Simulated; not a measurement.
## What moves the field gradients of ZrSe2 with carbon replacing Zr?

Cell of run 1: a supercell of ZrSe2 (CdI2 type, P-3m1) built from a computed structure from the Materials Project (it need not be an observed phase), with all atoms left at the host's positions.

```xyz
24
Lattice="7.6223 0.0000 0.0000 -3.8112 6.6011 0.0000 0.0000 0.0000 12.7998" Properties=species:S:1:pos:R:3 pbc="T T T"
C     0.0000    0.0000    0.0000
Zr    0.0000    0.0000    6.3999
Zr   -1.9056    3.3006    0.0000
Zr   -1.9056    3.3006    6.3999
Zr    3.8112    0.0000    0.0000
Zr    3.8112    0.0000    6.3999
Zr    1.9056    3.3006    0.0000
Zr    1.9056    3.3006    6.3999
Se    1.9056    1.1002    4.8376
Se    1.9056    1.1002   11.2375
Se    0.0000    4.4007    4.8376
Se    0.0000    4.4007   11.2375
Se    5.7167    1.1002    4.8376
Se    5.7167    1.1002   11.2375
Se    3.8112    4.4007    4.8376
Se    3.8112    4.4007   11.2375
Se    0.0000    2.2004    1.5623
Se    0.0000    2.2004    7.9622
Se   -1.9056    5.5009    1.5623
Se   -1.9056    5.5009    7.9622
Se    3.8112    2.2004    1.5623
Se    3.8112    2.2004    7.9622
Se    1.9056    5.5009    1.5623
Se    1.9056    5.5009    7.9622
```

Atoms are numbered from 1 in the order listed; like atoms form one site, named after its first atom.

Relaxed positions (PBE, cell held):

```
CELL_PARAMETERS angstrom
7.62231 0.00000 0.00000
-3.81115 6.60111 0.00000
0.00000 0.00000 12.79981
ATOMIC_POSITIONS crystal
C 0.00000 0.00000 0.00000
Zr 0.00000 0.00000 0.50000
Zr 0.00000 0.50000 0.00000
Zr 0.00000 0.50000 0.50000
Zr 0.50000 0.00000 0.00000
Zr 0.50000 0.00000 0.50000
Zr 0.50000 0.50000 0.00000
Zr 0.50000 0.50000 0.50000
Se 0.33324 0.16662 0.37700
Se 0.30884 0.15442 0.89061
Se 0.33333 0.66667 0.37659
Se 0.33333 0.66667 0.87500
Se 0.83338 0.16662 0.37700
Se 0.84558 0.15442 0.89061
Se 0.83338 0.66676 0.37700
Se 0.84558 0.69116 0.89061
Se 0.15442 0.30884 0.10939
Se 0.16662 0.33324 0.62300
Se 0.15442 0.84558 0.10939
Se 0.16662 0.83338 0.62300
Se 0.66667 0.33333 0.12500
Se 0.66667 0.33333 0.62341
Se 0.69116 0.84558 0.10939
Se 0.66676 0.83338 0.62300
```

All runs are DFT with the program (plane waves and PAW, scalar-relativistic unless spin–orbit coupling is named, Γ-centred meshes, Fermi–Dirac smearing where given) in this cell.

Run 1: PBE, atoms at the host's positions; 420 eV, 3×3×2 k-points, smearing 0.01 eV.
Run 2: PBE, atoms relaxed; 420 eV, 3×3×2 k-points, smearing 0.01 eV.
Run 3: r2SCAN, at the relaxed atoms; 500 eV, 3×3×2 k-points, smearing 0.01 eV.

| run | C V_zz (η) | Zr3 V_zz (η) | Se9 V_zz (η) | Se10 V_zz (η) | Se12 V_zz (η) |
| --- | --- | --- | --- | --- | --- |
| 1 | -0.91 (0.00) | 2.13 (0.81) | 1.28 (0.07) | 23.9 (0.23) | -3.21 (0.00) |
| 2 | -0.63 (0.00) | -5.05 (0.49) | 1.93 (0.02) | 23.7 (0.05) | 1.51 (0.00) |
| 3 | ? | ? | ? | ? | ? |

V_zz in 10²¹ V/m²; 5 of the 8 sets of like atoms are followed.

(1) Estimate the row of run 3.

Results:

(1) C: -0.69 (0.00); Zr3: -4.94 (0.43); Se9: 2.14 (0.02); Se10: 23.8 (0.02); Se12: 1.60 (0.00). It lies nearest to run 2, from whose tensors on these sites it differs by 0.71 at most (largest principal value of the difference, on Se10). Taken one at a time, the positions of the atoms (as given or relaxed) move the tensors on these sites by up to 5.62 (largest principal value of the change, on Se10), the functional (r2SCAN with its higher cutoff) by 0.71 (Se10). On some sites the largest principal value moves to another axis from run to run, and the sign of V_zz can flip with it.

The defect repeats with the cell of 24 atoms, so it feels its images: sites between two images don't show the values beside a lone defect, and zeros or small values of η there can come from the images' arrangement. Se and Zr carry a gradient in the pure host already, so the values there aren't the defect's effect alone. Without spin–orbit coupling (the program notes it for Zr) the gradients can shift by some per cent, and by up to a factor of two, as the program warns. The relaxation keeps the site symmetry -3m of the start, so the impurity can't leave its site; a distortion that would localise the partly filled state isn't explored. In run 1 the atoms aren't at the calculated equilibrium (largest force 0.56 eV/Å). In runs 1, 2, 3 the defect cell has no gap above 0.1 eV, so the values hang on the smearing and the k-mesh. The run isn't spin-polarised, and a state with spin may lie lower. Runs 2, 3: The symmetry of the start holds C at 2.47 Å from its nearest Se, well beyond a usual C–Se bond (about 2.0 Å). This is probably a saddle point: let free, the atom would likely move off the site and bind to fewer neighbours, so the values at and beside it aren't those of the real defect.

Cost: 3 timed runs behind this (inputs of 24 atoms) needed 76 s to 3.4 min of wall time each, on one thread of Arm Neoverse V2. Launch command: `dft run input.yaml --threads 1 --pin off --max-ram 3072MiB --backend cpu --events-out ev --progress --plain --runs-dir out`. The machines were shared with other jobs. The program was a development build.
